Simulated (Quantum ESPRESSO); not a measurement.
The system is SnS.

```
CELL_PARAMETERS angstrom
2.07400 -5.74000 0.00000
2.07400 5.74000 0.00000
0.00000 0.00000 4.17700
ATOMIC_POSITIONS crystal
Sn 0.12000 0.88000 0.75000
Sn 0.88000 0.12000 0.25000
S 0.34900 0.65100 0.75000
S 0.65100 0.34900 0.25000
```

Measurements of this composition are mostly on another form, of space group No. 62.

```yaml
Program: Quantum ESPRESSO 7.5
Task: phonons
Functional: PBEsol
Potentials_or_basis: JTH 2.0 PBE
Cutoff: 490 eV
Density_cutoff: 2939 eV
k_mesh: 2 × 2 × 2, shifted
Occupations: fermi-dirac, width 0.05 eV
Spin: no spin polarisation
Mixing_beta: 0.5
Most_SCF_iterations: 120
SCF_threshold: 8e-10 Ry
```

The cell and the atoms were relaxed first, to 22.28 Å³/atom (a = 6.177 Å, b = 6.177 Å, c = 3.662 Å, α = 90.00°, β = 90.00°, γ = 140.37°), and the response was taken there.

```
Sn S
1.0
     2.09407   -5.81169    0.00000
     2.09407    5.81169    0.00000
     0.00000    0.00000    3.66182
Sn S
2 2
Direct
  0.13455 0.86545 0.75000
  0.86545 0.13455 0.25000
  0.36523 0.63477 0.75000
  0.63477 0.36523 0.25000
```

The first run showed a gap, so the response started from a second, tighter run with fixed occupations.

At Γ the optical frequencies without the macroscopic field are 59 64 116 141 150 167 183 199 261 cm⁻¹, at a pressure of -0.2 GPa.

Question: How do the modes respond when the cell is scaled evenly, at fixed shape?

Answer: The highest of these modes has a Grüneisen parameter of 0.72. 2 of the listed modes soften on compression, the most with -0.90. Real pressure also changes the shape of this cell, most of all in layered crystals, so these aren't the shifts under hydrostatic load.

Frequencies at 99 % and 101 % of the volume (pressures 0.4 and -0.8 GPa), ions relaxed:
```
mode  99 % (cm⁻¹)  101 % (cm⁻¹)  Grüneisen parameter
   4         59.1          59.3                -0.16
   5         64.0          63.1                 0.73
   6        116.7         115.6                 0.47
   7        146.6         134.5                 4.33
   8        154.8         146.1                 2.86
   9        172.1         162.2                 2.96
  10        187.6         177.6                 2.73
  11        197.4         201.0                -0.90
  12        263.2         259.4                 0.72
```

Modes are matched by their order; those that don't vary smoothly over the three volumes are left out.

Caveat: the k mesh is coarse (spacing up to 0.81 Å⁻¹), so the values aren't converged; the potentials were made for another functional, which shifts forces and pressure; the cutoff is low for these files, which shifts pressure and relaxed volume.

The PBEsol phonon run behind this took 28 min of wall time on one thread of Arm Neoverse V1. The host was shared with other jobs, which can slow a run.
